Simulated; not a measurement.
**CuO: the effect of functional**

Crystal: CuO.

```
Cu O
1.0
     4.16094    0.00000    0.00000
     0.00000    4.16094    0.00000
     0.00000    0.00000    3.88764
Cu O
3 3
Direct
  0.50000 0.00000 0.50000
  0.00000 0.50000 0.50000
  0.00000 0.00000 0.00000
  0.00000 0.00000 0.50000
  0.50000 0.00000 0.00000
  0.00000 0.50000 0.00000
```

Measurements of this composition are mostly on another form, of space group No. 15.

Alike in all runs:

```yaml
Program: an electronic-structure code
Task: projected density of states
Potentials_or_basis: built-in PAW
k_mesh: 7 × 7 × 7
Occupations: fermi-dirac, width 0.05 eV
Spin: no spin polarisation
```

```tsv
functional	cutoff	pressure (GPa)
LDA	420 eV (not typed: the program's choice for these potentials)	-11.5
PBEsol	420 eV (not typed: the program's choice for these potentials)	-5.5
RPBE	420 eV (not typed: the program's choice for these potentials)	?
revPBE	420 eV (not typed: the program's choice for these potentials)	5.3
BLYP	420 eV (not typed: the program's choice for these potentials)	7.5
r2SCAN	500 eV (not typed: the program's choice for these potentials)	-4.8
```

Question: What does the run with functional RPBE give?

Answer: Pressure 6.7 GPa.

Caveats: an odd number of electrons without spin polarisation forces a metal; a magnetic or distorted state may lie lower; the run has no spin polarisation; semilocal functionals often make such compounds metallic where correlation or magnetic order opens a gap, which also shifts bond lengths; the PAW data sets come from PBE, with cores solved anew for the run's functional, which leaves a small shift of forces and pressure.

Runs at the PBE level aren't shown here.

Run times: 6 timed runs behind this (inputs of 6 atoms) took 12 to 22 s of wall time each (median 13 s), on 2 threads of Arm Neoverse V2. Launch command: `dft run input.yaml --threads 2 --pin off --max-ram 5632MiB --backend cpu --events-out ev --progress --plain --runs-dir out`. The hosts were shared, and the program was a development build.
